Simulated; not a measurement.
**Settings and field gradients in Ba2Si with Bi replacing Ba**

Cell: a supercell of Ba2Si (space group Pnma) built from a computed structure from the Materials Project (it need not be an observed phase), with all atoms left at the host's positions.

Space group Cm (No. 8); a = 17.0585, b = 10.8503, c = 13.2683 Å, β = 130.00°.

| site | Wyckoff | site symmetry | x | y | z |
| --- | --- | --- | --- | --- | --- |
| Bi | 2a | m | 0.7208 | 0.0000 | 0.6707 |
| Ba2 | 2a | m | 0.2208 | 0.0000 | 0.6707 |
| Ba3 | 4b | 1 | 0.5292 | 0.2500 | 0.3293 |
| Ba5 | 2a | m | 0.0501 | 0.0000 | 0.8293 |
| Ba6 | 2a | m | 0.5501 | 0.0000 | 0.8293 |
| Ba7 | 4b | 1 | 0.1999 | 0.2500 | 0.1707 |
| Ba9 | 4b | 1 | 0.8434 | 0.7500 | 0.5825 |
| Ba11 | 2a | m | 0.9066 | 0.0000 | 0.4175 |
| Ba12 | 2a | m | 0.9066 | 0.5000 | 0.4175 |
| Ba13 | 4b | 1 | 0.2609 | 0.7500 | 0.9175 |
| Ba15 | 2a | m | 0.4891 | 0.0000 | 0.0825 |
| Ba16 | 2a | m | 0.4891 | 0.5000 | 0.0825 |
| Si17 | 4b | 1 | 0.0509 | 0.7500 | 0.6009 |
| Si19 | 2a | m | 0.6991 | 0.0000 | 0.3991 |
| Si20 | 2a | m | 0.6991 | 0.5000 | 0.3991 |
| Si21 | 4b | 1 | 0.4500 | 0.2500 | 0.8991 |
| Si23 | 2a | m | 0.8000 | 0.0000 | 0.1009 |
| Si24 | 2a | m | 0.3000 | 0.0000 | 0.1009 |

One atom of each set is listed; the run and its k-mesh use a cell of 24 atoms with edges of 11.52, 13.27, 10.11 Å.

Reference run. The numbers come from a DFT calculation (PBE, plane waves and PAW, scalar-relativistic, 420 eV cutoff, Γ-centred 2×2×2 k-points, Fermi–Dirac smearing 0.01 eV, cell charge +1).

It gives V_zz (10²¹ V/m²) Bi -9.88 (η 0.32), Si19 7.81 (η 0.05), Ba15 6.73 (η 0.70), among others. Each of these runs changes the input as listed (caps on SCF iterations aside):

A. scf.lower_state_search: not typed → off; kpoints.mp_grid.shift: not typed → [0.5, 0.5, 0.5]
B. hamiltonian.pseudopotentials: {kind: paw} → {kind: paw, source: dft}; scf.mixing.preconditioner: not typed → local_kerker

(1) Which of these changes matter for the gradients?

Results:

(1) 

| run | Bi V_zz (η) | Si19 V_zz (η) | Ba15 V_zz (η) | largest change of a gradient tensor, all atoms | note |
| --- | --- | --- | --- | --- | --- |
| A | -9.12 (0.26) | 7.74 (0.08) | 5.93 (0.92) | 1.07 | converged; the mesh lowers the symmetry |
| B | -10.36 (0.31) | 7.83 (0.05) | 6.81 (0.70) | 0.51 | converged; another set of PAW files; cutoff taken 500 eV |

Run A moves them most, on Ba15 (V_zz from 6.73 to 5.93); against its own size the tensor moves most on Si20 among sites above 0.3 (by 0.21, V_zz from -0.35 to -0.42).

In run A the shift comes from kpoints.mp_grid.shift: the other keys steer the path to self-consistency or leave the density as it is.

In run B the shift comes from hamiltonian.pseudopotentials: the other keys steer the path to self-consistency or leave the density as it is.

On the reference run: The defect repeats with the cell of 24 atoms, so it feels its images: sites between two images don't show the values beside a lone defect, and zeros or small values of η there can come from the images' arrangement. Ba and Si carry a gradient in the pure host already, so the values there aren't the defect's effect alone. A uniform background compensates the cell's charge. Spin–orbit coupling is left out, which by the program's warning shifts gradients at and beside heavy atoms such as Bi by some per cent, and by up to a factor of two. With a gap of 0.2 eV on this mesh, small gradients can still move by 0.1 × 10²¹ V/m² or more as the k-mesh gets denser. The neighbours have not yet relaxed around the defect (largest force 0.61 eV/Å), so a real crystal will differ.

Cost: 3 timed runs behind this (inputs of 24 atoms) took 3 to 3.2 min of wall time each, on one thread of Intel Xeon at 2.5 GHz (Skylake/Cascade Lake). Launch command: `dft run input.yaml --threads 1 --pin off --max-ram 3072MiB --backend cpu --events-out ev --progress --plain --runs-dir out`. The machines were shared, so the times are rough. The program was a development build.
